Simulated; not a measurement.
LiP₅ and a denser form

Method: DFT PBE, scalar-relativistic, plane waves, PAW. All cells share a 420 eV cutoff and Γ-centred k meshes spaced at most about 0.3 Å⁻¹ (about 0.25 or finer for metals, 2π included). No spin polarisation.

Temperature and zero-point effects are left out. All cells are relaxed at this level.

| form | space group | conventional cell | V (Å³/atom) | E over A (meV/atom) |
| --- | --- | --- | --- | --- |
| A | Pna2_1 (No. 33) | a = 10.502 Å, b = 6.692 Å, c = 6.609 Å | 19.35 | 0 |
| B | P-62m (No. 189) | a = 5.926 Å, c = 3.121 Å | 15.82 | 319 |

Task: Estimate the pressure at which B overtakes A in enthalpy, neglecting compression.

Result: With H = E + PV and fixed volumes, the enthalpies cross at P = ΔE/(V_A − V) for a denser form of volume V). For B: 0.319 eV / 3.53 Å³ = 0.0904 eV/Å³ = 14 GPa. (1 eV/Å³ = 160.2 GPa.) The more open form is usually the softer one, so ΔV shrinks under load and the true crossing tends to lie higher; dense phases that weren't computed may step in before it.

Origin: A, reached from a cell as deposited in COD; B, invented.
